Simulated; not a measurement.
## Spin–orbit splittings in TaRu

```xyz
2
Lattice="3.0530 0.0000 0.0000 0.0000 3.0530 0.0000 0.0000 0.0000 3.3890" Properties=species:S:1:pos:R:3 pbc="T T T"
Ta    1.5265    1.5265    1.6945
Ru    0.0000    0.0000    0.0000
```

Atom numbers follow the list: Ta1, Ru2.

The cell is COD entry 1523017, as deposited and not checked against the literature; nothing was relaxed.

Spin polarisation is left out, and whether a magnetic state lies lower isn't shown here.

Methods: DFT, PBE, all-electron LAPW, scalar-relativistic; DFT, PBE, all-electron LAPW, Dirac equation with spin-orbit coupling.

Numerical set-up: a Γ-centred 11×11×10 k mesh, Fermi–Dirac smearing of 0.05 eV, basis error target 0.5 meV/atom, no spin polarisation.

Levels between -4 and 3 eV, each run counted from its own valence-band top where it has a gap, else its Fermi level. Scalar levels are listed once for both spins; with the coupling every spinor state is counted. Levels near the edges of the range can cross them.

(1) At Γ (0.000, 0.000, 0.000) the scalar-relativistic levels are -2.36 (×2), -1.52, 0.45, 1.79. What are they with spin–orbit coupling?

Answers

(1) -2.46 (×2), -2.31 (×2), -1.52 (×2), 0.47 (×2), 1.80 (×2).

Timing: of two timed runs behind this (inputs of 2 atoms), the shorter needed 1.7 min of wall time and the longer 15 min, on one thread of AMD EPYC 7R43 (Zen 3) or Arm Neoverse V1. Launch command: `dft run input.yaml --threads 1 --pin off --max-ram 2048MiB --backend cpu --events-out ev --progress --plain --runs-dir out`. The hosts were shared with other jobs. The program was a development build.
